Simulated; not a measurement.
**CsTh3F13: Field gradients at the nuclei**

The cell is a measured structure from the Crystallography Open Database (COD), ions relaxed with PBE at fixed cell.

```
Cs Th F
1.0
     8.18300    0.00000    0.00000
     0.00000    7.57800    0.00000
     0.00000    0.00000    8.62440
Cs Th F
2 6 26
Direct
  0.00000 0.60592 0.79383
  0.00000 0.39408 0.29383
  0.50000 0.38978 0.58547
  0.50000 0.61022 0.08547
  0.24839 0.10442 0.92388
  0.75161 0.89558 0.42388
  0.75161 0.10442 0.92388
  0.24839 0.89558 0.42388
  0.00000 0.94318 0.94006
  0.00000 0.05682 0.44006
  0.50000 0.13720 0.76663
  0.50000 0.86280 0.26663
  0.24615 0.32044 0.72863
  0.75385 0.67956 0.22863
  0.75385 0.32044 0.72863
  0.24615 0.67956 0.22863
  0.19812 0.04649 0.18649
  0.80188 0.95351 0.68649
  0.80188 0.04649 0.18649
  0.19812 0.95351 0.68649
  0.50000 0.10388 0.05035
  0.50000 0.89612 0.55035
  0.00000 0.26838 0.95599
  0.00000 0.73162 0.45599
  0.32924 0.80950 0.95172
  0.67076 0.19050 0.45172
  0.67076 0.80950 0.95172
  0.32924 0.19050 0.45172
  0.69449 0.61183 0.54157
  0.30551 0.38817 0.04157
  0.30551 0.61183 0.54157
  0.69449 0.38817 0.04157
  0.50000 0.46396 0.31972
  0.50000 0.53604 0.81972
```

Atoms are numbered from 1 in the order listed; like atoms form one site, named after its first atom.

Method: Kohn–Sham DFT, PBE, plane waves and PAW, scalar-relativistic, 420 eV cutoff, Γ-centred 3×3×3 k-points, Fermi–Dirac smearing 0.02 eV.

Conventions: |V_zz| ≥ |V_yy| ≥ |V_xx|, η = (V_xx − V_yy)/V_zz, C_Q = eQV_zz/h.

133Cs: I = 7/2, Q = -3.430 mb. Quadrupole moments are those of Pyykkö's year-2017 table.

Task: Give the quadrupolar parameters of the distinct sites.

Result: 

```csv
site,atoms (order as listed),first shell,V_zz (10²¹ V/m²),η,C_Q (MHz)
Cs,"1, 2",13 F at 2.85–3.68 Å; also 2 F at 4.13 Å,-9.13,0.42,0.757
Th3,"3, 4",9 F at 2.30–2.47 Å,-16.99,0.21,–
Th5,"5, 6, 7, 8",9 F at 2.33–2.48 Å,11.45,0.99,–
F9,"9, 10","2 Th at 2.38 Å, 1 Cs at 2.85 Å",4.21,0.75,–
F11,"11, 12",3 Th at 2.47–2.48 Å,-3.26,0.28,–
F13,"13, 14, 15, 16","2 Th at 2.35–2.47 Å, angle 120°; also 1 Cs at 3.01 Å",4.42,0.75,–
F17,"17, 18, 19, 20","2 Th at 2.34–2.38 Å, angle 153°; also 1 Cs at 3.23 Å",5.72,0.23,–
F21,"21, 22","2 Th at 2.33 Å, angle 124°",4.99,0.29,–
F23,"23, 24","2 Th at 2.40 Å, angle 116°; also 2 Cs at 2.92–3.07 Å",3.19,0.53,–
F25,"25, 26, 27, 28","2 Th at 2.34–2.36 Å, angle 146°",5.27,0.44,–
F29,"29, 30, 31, 32","2 Th at 2.35–2.42 Å, angle 147°; also 1 Cs at 3.31 Å",5.33,0.29,–
F33,"33, 34","2 Th at 2.30–2.36 Å, angle 165°",6.01,0.14,–
```

At F13, F17, F21, F23, F25 and F29 V_zz runs parallel to the line that joins its two neighbours (within 4°) in each case. At F11 V_zz stands upright on the plane through its three neighbours (within 8°). At F33 V_zz points along the line of its two bonds (within 2°).

Th, F have no stable isotope with a ground-state quadrupole moment in the table, so no C_Q is given.

Spin–orbit coupling is left out, which shifts gradients on Th by tens of per cent. Where η is near 1 the sign of V_zz means little.

The relaxation (6 steps) took 11 min of wall time (11 min of CPU time) and 1.3 GiB at its peak, on 1 thread of Arm Neoverse V1 (aarch64; 8 cores open to the job, memory cap 3.0 GiB, no GPU), a shared host with a load of 1.5 a core.
